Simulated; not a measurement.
## What a change of settings does to a run on ZnNi

The cell is the one relaxed in the Materials Project (mp-1486), not relaxed further here; entries there can be hypothetical.

First run: DFT, PBE, PAW with the program's default frozen-core files, fully relativistic files with spin-orbit coupling.

Command: `dft run input.yaml --threads 1 --pin off --max-ram 2048MiB --backend cpu --events-out ev --progress --plain --runs-dir out` The run took 20 s on 1 thread of AMD EPYC 7R43 64-Core Processor (Zen 3), with other jobs on the host, peak memory 0.68 GiB.

```yaml
crystal:
  lattice:
    - [2.889128, 0.0, 0.0]
    - [0.0, 2.889128, 0.0]
    - [0.0, 0.0, 2.889128]
  atoms:
    - { symbol: Zn, position: [0.5, 0.5, 0.5] }
    - { symbol: Ni, position: [0.0, 0.0, 0.0] }
kpoints:
  mp_grid: { grid: [13, 13, 13] }
  band_path:
    path:
      - [0.0, 0.0, 0.0]
      - [0.0, 0.5, 0.0]
      - [0.5, 0.5, 0.0]
      - [0.0, 0.0, 0.0]
      - [0.5, 0.5, 0.5]
      - [0.0, 0.5, 0.0]
      - [0.5, 0.5, 0.5]
      - [0.5, 0.5, 0.0]
    npoints: 5
scf:
  occupations: { method: fermi_dirac, width: 0.08 }
hamiltonian:
  xc: pbe
  pseudopotentials: { kind: paw_fr }
output:
  forces: true
  stress: true
  eigenvalues: true
  efg: { contact_densities: true }
magnetization:
  noncollinear: true
  spin_orbit: true
```

Result: converged; pressure 0.32 GPa; no gap on the k mesh; 9 SCF iterations.

Spin polarisation is left out, and whether a magnetic state lies lower isn't shown here.

The input is then changed:

```diff
@@ -23,5 +23,5 @@
   occupations: { method: fermi_dirac, width: 0.08 }
 hamiltonian:
-  xc: pbe
+  xc: rpbe
   pseudopotentials: { kind: paw_fr }
 output:
```

**Question.** Predict the outcome of the changed run.

**Answer.** It converged; pressure 5.01 GPa; no gap on the k mesh; 9 SCF iterations.
